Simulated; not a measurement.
# Cu3Pd: the effect of functional

Cu3Pd:

```
CELL_PARAMETERS angstrom
3.76237 0.00000 0.00000
0.00000 3.76237 0.00000
0.00000 0.00000 3.76237
ATOMIC_POSITIONS crystal
Pd 0.00000 0.00000 0.00000
Cu 0.50000 0.50000 0.00000
Cu 0.50000 0.00000 0.50000
Cu 0.00000 0.50000 0.50000
```

The cell isn't the ideal one: volume scaled by 1.06.

Alike in all runs:

- Program: an electronic-structure code
- Task: single point
- Potentials or basis: all-electron LAPW, scalar-relativistic
- Cutoff: 258 eV (chosen from the basis error)
- Basis error allowed: 0.002 eV/atom
- k mesh: 7 × 7 × 7
- Occupations: fermi-dirac, width 0.05 eV
- Spin: no spin polarisation

Task: One run gave: pressure -17.6 GPa. Which functional did it use?
A. LDA
B. r2SCAN
C. PBEsol

Result: A.

| functional | pressure (GPa) |
| --- | --- |
| LDA | -17.6 |
| PBEsol | -12.3 |
| r2SCAN | -10.0 |

Time and hardware: 3 timed runs behind this (inputs of 4 atoms) took 10 to 16 s of wall time each, on 2 threads of Intel Xeon Platinum 8488C (Sapphire Rapids). The hosts were shared, and the program was a development build.
